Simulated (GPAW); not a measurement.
Crystal: NaBi.

```
CELL_PARAMETERS angstrom
3.40520 0.00000 0.00000
0.00000 3.40520 0.00000
0.00000 0.00000 4.86714
ATOMIC_POSITIONS crystal
Bi 0.00000 0.00000 0.00000
Na 0.50000 0.50000 0.50000
```

The cell is a database's computed one.

Base run:

```yaml
Program: GPAW 26.7.0
Functional: PBE
Potentials_or_basis: JTH PAW 2.0, PBE
Cutoff: 800 eV
Basis: pw
k_mesh: 6 × 6 × 4
Occupations: fermi-dirac, width 0.05 eV
Spin: no spin polarisation
```

Its results: pressure 0.7 GPa.

Question: The run is repeated on the same cell with these changes: functional from PBE to LDA; potentials or basis from JTH PAW 2.0, PBE to PAW data sets generated in the run's folder for this functional; valence electrons from 24 to 22. What comes out?

Answer: Pressure -1.9 GPa.

Caveats: the program truncates these outside data sets (some runs).

Timing: of two timed runs behind this (inputs of 2 atoms), the shorter took 98 s of wall time and the longer 2.1 min, on one thread of Arm Neoverse V1 or Intel Xeon Platinum 8259CL (Skylake/Cascade Lake). The hosts were shared with other jobs.
